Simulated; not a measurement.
# Lu (P6_3/mmc): further runs, part 2 of 2

Earlier steps stand in the parts before.

## 6. Relaxation of cell and atoms, PBEsol, target pressure 20 GPa, at which the enthalpy is minimised

input.yaml

```yaml
crystal:
  lattice:
    - [3.5031, 0.0, 0.0]
    - [-1.75155, 3.033773592, 0.0]
    - [0.0, 0.0, 5.5509]
  atoms:
    - { symbol: Lu, position: [0.6666666667, 0.3333333333, 0.75] }
    - { symbol: Lu, position: [0.3333333333, 0.6666666667, 0.25] }
kpoints:
  mp_grid: { grid: [9, 9, 5] }
scf:
  occupations: { method: fermi_dirac, width: 0.05 }
hamiltonian:
  xc: pbesol
  pseudopotentials: { kind: all_electron, lapw: { basis_error: 0.001 } }
output:
  forces: true
  stress: true
relax:
  f_tol: 0.02
  max_steps: 60
  cell: { p_target: 20 }
```

Potentials or basis: all-electron LAPW, scalar-relativistic.

The run is started by

```
dft run input.yaml --threads 1 --pin off --max-ram 3072MiB --backend cpu --events-out ev --progress --plain --runs-dir out
```

The log of the run:

```text
Warning: RAYON_NUM_THREADS=1 ignored (pool sized by the plan → 1); use --threads N
The last accepted step is kept in <dir> (removed where the run ends without a failure and the disk answers)
LAPW: plane waves up to 7.000 Å⁻¹, error target 1.0e-3 eV per atom; small_component_spin mean_spin; Lu in spheres of 1.666 Å, 35 of its electrons in bands, Dirac shells [] (how accurate: hamiltonian.pseudopotentials.lapw.basis_error, Limitations)
Engine: dft, aarch64-unknown-linux-gnu
Pseudopotentials: kind: all_electron
Pseudopotential: Lu, LAPW, valence charge 35, lapw/all_electron/scalar/gaussian/Lu, Koelling and Harmon's equation, gaussian nucleus
Functional definition: PBEsol
  exchange = pbesol_x
  correlation = pbesol_c
Crystal: 2 atoms, lattice volume = 58.993 Å³
Basis set: ecut = 186.67258002052276 eV, 313 PW (Γ), exchange–correlation at level 2
Bands: 42, of which v1, the nominal top of the filled ones, is band 35 counted from 1 (34 counted from 0)
Symmetry: 24 space group operations
Space group: P63/mmc (ITA 194), of the structure as read, at distance tolerance 3.9e-5 Å
k-points: 36 of 405
Non-local potential: Lu, projectors of the file, none
Initial density: superposition of atomic densities (chi_scale 0.1, normalization cell)
Initial wavefunctions: plane waves of lowest kinetic energy (no species holds an atomic orbital)
Functional: x = pbesol(κ = 0.804, μ = 0.12345679012345678), c = pbesol(β = 0.046)
iter 1 solved again at ethr=1.55e-4 eV; its pass at ethr=1.00e-1 eV (dr2=1.09e-1 eV) is discarded
SCF iter   1: F=—  HF=-792244.387303 eV  |F-HF|=—  |Δ(HF+E_count)|=         —  Δρ=1.31e-2  dr2=1.09e-1  ethr=1.55e-4  ⟨swp⟩=2.7  Hψ=9504  notcnv=0
preconditioner: auto → Kerker (q_TF=auto, 2.807 Å⁻¹)  [metal: Δε(μ)=0.026 eV  Ē_g=12.505 eV  σ=0.050 eV  W_gap=0.13  n_scr=22 (ndim 8)  ℏωp=32.8 eV  f_vac=0.000  D(μ)=3.73/eV (n_scr^D=34)]
SCF iter   2: F=—  HF=-792244.307616 eV  |F-HF|=—  |Δ(HF+E_count)|=   7.97e-2  Δρ=7.88e-3  dr2=4.45e-2  ethr=1.55e-4  ⟨swp⟩=2.0  Hψ=4858  notcnv=0
SCF iter   3: F=—  HF=-792244.254409 eV  |F-HF|=—  |Δ(HF+E_count)|=   5.32e-2  Δρ=7.13e-3  dr2=3.74e-2  ethr=6.36e-5  ⟨swp⟩=2.0  Hψ=4631  notcnv=0
SCF iter   4: F=—  HF=-792244.245806 eV  |F-HF|=—  |Δ(HF+E_count)|=   8.60e-3  Δρ=4.23e-3  dr2=1.46e-2  ethr=5.34e-5  ⟨swp⟩=2.0  Hψ=4299  notcnv=0
SCF iter   5: F=—  HF=-792244.245112 eV  |F-HF|=—  |Δ(HF+E_count)|=   6.94e-4  Δρ=1.23e-3  dr2=1.47e-3  ethr=2.09e-5  ⟨swp⟩=2.0  Hψ=4580  notcnv=0
[... 69 lines left out ...]
relax step   6: F+E_penalty+E_count = -792243.61677707 eV  Δ(F+E_penalty+E_count) = +3.871e-3 eV  max|allowed force component| = 1.943e-16 eV/Å  Δτ_max = 0.0000 Å  P = +20.000 GPa  Ω = 42.078 Å³  (3 SCF iters, accepted)
iter 1 solved again at ethr=1.86e-11 eV; its pass at ethr=1.00e-1 eV (dr2=1.30e-8 eV) is discarded
SCF iter   1: F=—  HF=-792243.616777 eV  |F-HF|=—  |Δ(HF+E_count)|=         —  Δρ=4.16e-6  dr2=6.63e-9  ethr=1.86e-11  ⟨swp⟩=5.1  Hψ=9057  notcnv=0  reapply=4
preconditioner: auto → Kerker (q_TF=auto, 2.970 Å⁻¹)  [metal: Δε(μ)=0.052 eV  Ē_g=13.493 eV  σ=0.050 eV  W_gap=0.25  n_scr=22 (ndim 8)  ℏωp=38.8 eV  f_vac=0.000  D(μ)=1.81/eV (n_scr^D=22)]
SCF iter   2: F=-792243.616778 eV  HF=-792243.616778 eV  |F-HF|=1.40e-9  |Δ(HF+E_count)|=   1.77e-7  Δρ=2.69e-6  dr2=2.81e-9  ethr=9.47e-12  ⟨swp⟩=3.0  Hψ=4700  notcnv=0
SCF 7 converged in 2 iterations: F = -792243.616778 eV  dr2 = 2.81e-9
relax step   7: F+E_penalty+E_count = -792243.61677763 eV  Δ(F+E_penalty+E_count) = -5.543e-7 eV  max|allowed force component| = 2.220e-16 eV/Å  Δτ_max = 0.0000 Å  P = +20.000 GPa  Ω = 42.078 Å³  stress off target by 8.68e-3 GPa  SCF on the basis re-selected at this cell (its energy is not comparable with the rows above)  (2 SCF iters)
basis re-selected at this cell: Δ(F+E_penalty+E_count) = -5.543e-7 eV, ΔP = +0.001 GPa vs the last step (what re-selecting the basis moved, after the strain that the cell walked since its last selection, with what the two solves' SCF thresholds leave and, on support functions, any second-order correction that the steps lacked; it is no measure of the basis error at this ecutwfc). This SCF's stress stands 8.68e-3 GPa from its target on what of the cell is left free (relax.cell.stress_tol is 5.00e-2 GPa) and its largest allowed force component is 2.22e-16 eV/Å (relax.f_tol is 2.00e-2 eV/Å): within both
SCF converged after 2 iterations
Free energy (F): -792243.616778 eV
Harris-Foulkes:  -792243.616778 eV  (|F-HF|=1.40e-9)
Internal energy: -792243.600558 eV  (E = F + TS)
E sigma→0 (E₀):  -792243.608668 eV
Entropy (-TS):   -0.016220 eV (-8.110 meV/atom)
Fermi energy:    21.160046 eV
--- Per-component energies (eV) ---
  E_band       = -2912.240854
  E_kinetic    = 878690.523639
  E_xc         = -16178.844216
  E_electrostatic = -1654755.279980  (all electrons and nuclei)
  E_smearing   = -0.016220  (= −TS)
  E_closure    = 0.000000  (closes the sum)
  E_atoms      = -792234.430789  (free atoms, spherical and without spin; not in F)
  Σ components = -792243.616778   (vs F -792243.616778, Δ=0.00e0)
  Basis errors (estimates in eV, not in F): energy 3.8e-4 per atom: plane waves 3.7e-4 (2.0e-4 summed), levels above the bands 1.2e-35, relativity 4.6e-8, radial functions 1.4e-5, core shells 1.6e-6; eigenvalues (radial functions only) 6.4e-7; not estimated: angular momenta, meshes, grids; target (lapw.basis_error) 1.0e-3; muffin-tin radii Lu 1.488 Å
--- Forces (eV/Å), atoms counted from 1 ---
  atom   1  Lu    -0.00000000     0.00000000     0.00000000
  atom   2  Lu     0.00000000    -0.00000000    -0.00000000
  max |Σ_I F_I| component: 1.85e-17 eV/Å
--- Stress (GPa, compression-positive) ---
       19.996346       0.000000      -0.000000
        0.000000      19.996346      -0.000000
       -0.000000      -0.000000      20.008684
  P = ⅓ Tr σ = 20.0005 GPa (200.005 kbar)
--- Relaxed structure (6 steps of the walk, 6 accepted, 1 SCFs on fresh bases) ---
  F+E_penalty+E_count = -792243.61677763 eV   max|allowed force component| = 2.220e-16 eV/Å   (the final SCF, on the basis selected at the relaxed cell)
  cell:  # Å, volume = 42.0780 Å³
    - [3.1322900123174717, 7.856774814043395e-33, -1.7349174164282406e-33]
    - [-1.5661450061587359, 2.712642722687203, 1.768010167434386e-33]
    - [-1.2844364713253043e-33, 2.0139048459087176e-33, 4.952226557087083]
  atoms:
    - { symbol: Lu, position: [0.6666666666666666, 0.33333333333333326, 0.7500000000000001] }
    - { symbol: Lu, position: [0.33333333333333326, 0.6666666666666665, 0.25] }
```

Run time: 65 s. Hardware: 1 thread of Arm Neoverse V1, shared host; peak memory 0.32 GiB.

Results:

```yaml
Free_energy: -792243.6168 eV
Relaxed_volume: 21.04 Å³/atom
Relaxed_cell: a = 3.132 Å, b = 3.132 Å, c = 4.952 Å, α = 90.00°, β = 90.00°, γ = 120.00°
Space_group_after_relaxing_to_0.05_Å: P6_3/mmc (No. 194)
Energy_change_on_relaxing_the_enthalpy_is_what_falls: +314.2 meV/atom
Ionic_steps: 7
Pressure_after_relaxing: 20.0 GPa
```

Step by step:
```
step  energy change (eV)  largest force (eV/Å)  volume (Å³)
   1              0.0000                0.0000        58.99
   2              0.0103                0.0000        51.03
   3              0.3989                0.0000        44.20
   4              0.6919                0.0000        41.59
   5              0.6245                0.0000        42.11
   6              0.6284                0.0000        42.08
   7              0.6284                0.0000        42.08
```

Final structure:
```
Lu
1.0
     3.13229    0.00000    0.00000
    -1.56615    2.71264    0.00000
     0.00000    0.00000    4.95223
Lu
2
Direct
  0.66667 0.33333 0.75000
  0.33333 0.66667 0.25000
```

Caveat: the volume moved by over 15 %.

## 7. Overview

| task | cell | cutoff (eV) | pressure (GPa) |
| --- | --- | --- | --- |
| single point | strain_xy = 0 | 173 | -3.0 |
| relaxation of cell and atoms | relaxed | - | 0.0 |
| relaxation of cell and atoms | relaxed to 5 GPa | - | 5.0 |
| relaxation of cell and atoms | relaxed to 10 GPa | - | 10.0 |
| relaxation of cell and atoms | relaxed to 20 GPa | - | 20.0 |

Alike in all rows: level PBEsol; potentials or basis all-electron LAPW, scalar-relativistic; no spin polarisation; k mesh 9 × 9 × 5; smearing fermi-dirac 0.05 eV; basis error allowed 0.001 eV/atom.

Caveats: the volume moved by over 15 % (some runs).

Compare energies only between runs with the same functional and basis.
